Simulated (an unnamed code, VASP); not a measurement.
## Two plane-wave programs on AlPt

File INCAR:

```
SYSTEM = AlPt
PREC = Accurate
ENCUT = 520
EDIFF = 1E-6
ISMEAR = -1
SIGMA = 0.05
LREAL = .False.
LASPH = .True.
NELM = 60
ALGO = Fast
ISIF = 2
LWAVE = .False.
LCHARG = .False.
LMAXMIX = 4
LDAU = .True.
LDAUTYPE = 2
LDAUL = 2 -1
LDAUU = 5 0
LDAUJ = 0 0
LDAUPRINT = 1
GGA = PS
NBANDS = 36
```

Contents of KPOINTS:

```
Automatic mesh
0
Gamma
  5 5 5
  0 0 0
```

File POSCAR:

```
AlPt
1.0
    4.8789320700      0.0000000000      0.0000000000
    0.0000000000      4.8789320700      0.0000000000
    0.0000000000      0.0000000000      4.8789320700
Pt Al
4 4
Direct
    0.8449369400      0.6550630600      0.3449369400
    0.6550630600      0.3449369400      0.8449369400
    0.3449369400      0.8449369400      0.6550630600
    0.1550630600      0.1550630600      0.1550630600
    0.1559679000      0.3440321000      0.6559679000
    0.3440321000      0.6559679000      0.1559679000
    0.6559679000      0.1559679000      0.3440321000
    0.8440321000      0.8440321000      0.8440321000
```

File input.yaml:

```yaml
crystal:
  lattice:
    - [4.87893207, 0.0, 0.0]
    - [0.0, 4.87893207, 0.0]
    - [0.0, 0.0, 4.87893207]
  atoms:
    - { symbol: Pt, position: [0.84493694, 0.65506306, 0.34493694] }
    - { symbol: Pt, position: [0.65506306, 0.34493694, 0.84493694] }
    - { symbol: Pt, position: [0.34493694, 0.84493694, 0.65506306] }
    - { symbol: Pt, position: [0.15506306, 0.15506306, 0.15506306] }
    - { symbol: Al, position: [0.1559679, 0.3440321, 0.6559679] }
    - { symbol: Al, position: [0.3440321, 0.6559679, 0.1559679] }
    - { symbol: Al, position: [0.6559679, 0.1559679, 0.3440321] }
    - { symbol: Al, position: [0.8440321, 0.8440321, 0.8440321] }
hamiltonian:
  xc: pbesol
  pseudopotentials: { kind: paw }
  hubbard: { sites: [{ species: Pt, l: d, u_eff: 5.0 }] }
kpoints:
  mp_grid: { grid: [5, 5, 5] }
scf:
  occupations: { method: fermi_dirac, width: 0.05 }
output:
  forces: true
  stress: true
  eigenvalues: true
```

The cell is a database's computed one.

Alike in both runs: task single point; functional PBEsol; k mesh 5 × 5 × 5; occupations fermi-dirac, width 0.05 eV; no spin polarisation; Hubbard terms Pt d U = 5 eV.

```csv
,VASP,unnamed code
version,VASP 6.6.1,unnamed code
potentials or method,"VASP PAW PBE potentials, release 64 (Pt, Al)",unnamed-code PAW
plane-wave cutoff (eV),520,420
valence electrons in the cell,52,84
```

|  | VASP | unnamed code | unnamed code less VASP |
| --- | --- | --- | --- |
| gap on the k mesh at the Fermi level (eV) | none | none | - |
| pressure (GPa) | -9.1 | -0.5 | +8.53 |
| rms of the force components (eV/Å) | 0.041 | 0.008 | -0.0332 |

The programs project onto different local orbitals, so the same U acts differently. Atom by atom the forces differ by 0.033 eV/Å (rms over components). A gap of «none» marks a metal or a gap that the smearing closes. The two sets of potentials don't hold the same shells in valence.

Caveats: U without spin polarisation on a metal has little footing; the U is typed as a test and isn't derived for this compound; the PAW data sets were made with another functional, which shifts forces and pressure a little (VASP); the PAW data sets come from PBE, with cores solved anew for the run's functional, which leaves a small shift of forces and pressure (unnamed code). Spin-orbit coupling is left out, which matters for the levels of Pt.

Cost of the runs:

|  | VASP | unnamed code |
| --- | --- | --- |
| wall time | not given | 2 s |
| run on | 1 core | 4 threads |
| processor | AMD EPYC 7R43 (Zen 3) | Arm Neoverse V2 |
| launch command | `mpirun -np 1 vasp_std > vasp.out` | `dft run input.yaml --threads 4 --pin off --max-ram 11264MiB --backend cpu --events-out ev --progress --plain --runs-dir out` |

Each time is that of a single run on a host shared with other jobs, which can slow it. A run may also have computed things that aren't shown. The unnamed code was a development build. These times show the scale of the cost.
